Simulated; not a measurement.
The calculation used DFT PBE, scalar-relativistic, plane waves, PAW. Settings: cutoff 420 eV, Γ-centred meshes spaced at most about 0.3 Å⁻¹, and about 0.25 Å⁻¹ or finer for metals (2π included), Gaussian smearing. Spin is collinear in cells that carry moments; the others ran without spin or lost their moments.

Each guess is relaxed in cell and atoms at zero pressure, on a coarse mesh first where it starts far from rest and then on a converged one. The steps can't lower the symmetry of the start, but it can rise. Energies are static (0 K, no zero-point motion).

Two unrelaxed guesses for MnPt:

A. (collinear spin from parallel moments)

```yaml
crystal:
  lattice:
    - [0.00000, 2.43758, 2.43758]
    - [2.43758, 0.00000, 2.43758]
    - [2.43758, 2.43758, 0.00000]
  atoms:
    - { symbol: Mn, position: [0.00000, 0.00000, 0.00000] }
    - { symbol: Pt, position: [0.75000, 0.75000, 0.75000] }
```

B. (collinear spin from parallel moments)

```yaml
crystal:
  lattice:
    - [0.00000, 2.63463, 2.63463]
    - [2.63463, 0.00000, 2.63463]
    - [2.63463, 2.63463, 0.00000]
  atoms:
    - { symbol: Mn, position: [0.00000, 0.00000, 0.00000] }
    - { symbol: Pt, position: [0.25000, 0.25000, 0.25000] }
```

Question: Which guess leads to the lower structure, and by how much?

Answer: B ends lower, by 173 meV/atom. A: F-43m at 14.5 Å³/atom → F-43m (zinc blende type) at 19.1 Å³/atom; B: F-43m at 18.3 Å³/atom → F-43m (zinc blende type) at 23.6 Å³/atom. Counting all near atoms (those within 1.25 times the shortest distance at each site), the end of A and the end of B both have Mn 4, Pt 4. End of A. Conventional cell: a = 5.351 Å. Around Mn lie 4 Pt at 2.32 Å; around Pt lie 4 Mn at 2.32 Å. End of B. Conventional cell: a = 5.737 Å. Mn is surrounded by 4 Pt at 2.48 Å; Pt is surrounded by 4 Mn at 2.48 Å.

Ends held by symmetry can be saddle points. Neither end is the lowest form computed: that has the tetragonally distorted caesium chloride type, space group P4/mmm (No. 123), is reached from a cell as deposited in COD and lies 1.06 eV/atom below the better end. Even the lowest of the cells shown lies +0.74 eV/atom against the elements. Spin–orbit coupling, which can matter for Pt, is left out. The magnetic state reached may not be the lowest. Some candidate types were left out of the draw beforehand, so a known form may be missing.
